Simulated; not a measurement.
What moves the field gradients of SiO2?

Cell of run 1: a COD entry (perhaps calculated rather than measured), atoms as given.

Space group I2_12_12_1 (No. 24); a = 4.1154, b = 4.4201, c = 15.5724 Å.

| site | Wyckoff | site symmetry | x | y | z |
| --- | --- | --- | --- | --- | --- |
| Si1 | 4c | ..2 | 0.0000 | 0.2500 | 0.3113 |
| Si3 | 4c | ..2 | 0.5000 | 0.7500 | 0.0617 |
| O5 | 8d | 1 | 0.7382 | 0.5694 | 0.1271 |
| O9 | 4a | 2.. | 0.8224 | 0.0000 | 0.2500 |
| O11 | 4b | .2. | 0.7500 | 0.0531 | 0.5000 |

One atom of each set is listed; the run and its k-mesh use a cell of 12 atoms with edges of 8.35, 8.35, 8.35 Å.

Relaxed positions (PBE, cell held):

Si1 (0.0000, 0.2500, 0.3108)
Si3 (0.5000, 0.7500, 0.0627)
O5 (0.7397, 0.5659, 0.1282)
O9 (0.8224, 0.0000, 0.2500)
O11 (0.7500, 0.0563, 0.5000)

All runs are DFT with the program (plane waves and PAW, scalar-relativistic unless spin–orbit coupling is named, Γ-centred meshes, Fermi–Dirac smearing where given) in this cell.

Run 1: PBE, gradients read without the response of the cores, atoms as given; 420 eV, 7×7×7 k-points, smearing 0.02 eV.
Run 2: PBE, gradients read without the response of the cores, atoms relaxed; 420 eV, 7×7×7 k-points, smearing 0.02 eV.
Run 3: r2SCAN, gradients read without the response of the cores, at the relaxed atoms; 500 eV, 7×7×7 k-points, smearing 0.02 eV.

(1) What does each run give, and what moves the gradients most?

Answers

(1) 

```
run  Si1 V_zz (η)  Si3 V_zz (η)  O5 V_zz (η)  O9 V_zz (η)  O11 V_zz (η)
  1   1.15 (0.78)   4.31 (0.07)  9.15 (0.64)  9.09 (0.55)   9.28 (0.88)
  2   1.18 (0.53)   4.33 (0.05)  9.00 (0.69)  9.01 (0.54)   9.53 (0.83)
  3   1.17 (0.51)   4.28 (0.05)  9.03 (0.71)  9.01 (0.54)   9.59 (0.85)
```

V_zz in 10²¹ V/m². Against run 1, the gradient tensors on these sites move by at most 0.55 in run 2 (O11), 0.54 in run 3 (O11). Taken one at a time, the positions of the atoms (as given or relaxed) move the tensors on these sites by up to 0.55 (largest principal value of the change, on O11), the functional (r2SCAN with its higher cutoff) by 0.15 (O11).

In runs 1, 3 the atoms aren't at the calculated equilibrium (largest force 0.60, 0.52 eV/Å).

Time and hardware: 3 timed runs behind this (inputs of 12 atoms) took 61 s to 2.1 min of wall time each, on one thread of Intel Xeon Platinum 8259CL (Skylake/Cascade Lake). Launch command: `dft run input.yaml --threads 1 --pin off --max-ram 3072MiB --backend cpu --events-out ev --progress --plain --runs-dir out`. The hosts were shared, and the program was a development build.
